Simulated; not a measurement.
Crystal: ThSb.

```
Th Sb
1.0
     0.00000    3.15900    3.15900
     3.15900    0.00000    3.15900
     3.15900    3.15900    0.00000
Th Sb
1 1
Cartesian
  0.0000 0.0000 0.0000
  3.1590 3.1590 3.1590
```

| Property | Result |
| --- | --- |
| Program | unnamed code |
| Task | relaxation of cell and atoms |
| Functional | r2SCAN |
| Dispersion | rVV10 |
| Potentials or basis | built-in PAW |
| Cutoff | 500 eV (not typed: the program's choice for these potentials) |
| k mesh | 7 × 7 × 7 |
| Occupations | fermi-dirac, width 0.05 eV |
| Spin | no spin polarisation |

At the start: volume 31.52 Å³/atom.

Where does the relaxation end?

It ends after 4 steps and the volume is 32.03 Å³/atom (+1.6 %); space group Fm-3m (No. 225, to 0.05 Å).

The path:
| step | energy change (eV) | largest force (eV/Å) | volume (Å³) |
| --- | --- | --- | --- |
| 1 | 0.0000 | 0.0000 | 63.05 |
| 2 | -0.0042 | 0.0000 | 64.09 |
| 3 | -0.0042 | 0.0000 | 64.05 |
| 4 | -0.0043 | 0.0000 | 64.05 |

Final structure:
```
Th Sb
1.0
     0.00000    3.17568    3.17568
     3.17568    0.00000    3.17568
     3.17568    3.17568    0.00000
Th Sb
1 1
Direct
  0.00000 0.00000 0.00000
  0.50000 0.50000 0.50000
```

Caveat: the magnetic or orbital state may not be the lowest; the plane-wave basis is chosen anew once the cell has moved, so the energies of steps on either side of that aren't comparable; pairwise dispersion overbinds metals, which lowers pressure and volume; the PAW data sets come from PBE, with cores solved anew for the run's functional, which leaves a small shift of forces and pressure.

Cost: the run behind this (2 atoms in its input) took 22 s of wall time on 2 threads of Arm Neoverse V2, with a peak memory of 0.65 GiB. Launch command: `dft run input.yaml --threads 2 --pin off --max-ram 5632MiB --backend cpu --events-out ev --progress --plain --runs-dir out`. The host was shared, so the time is rough. The program was a development build.
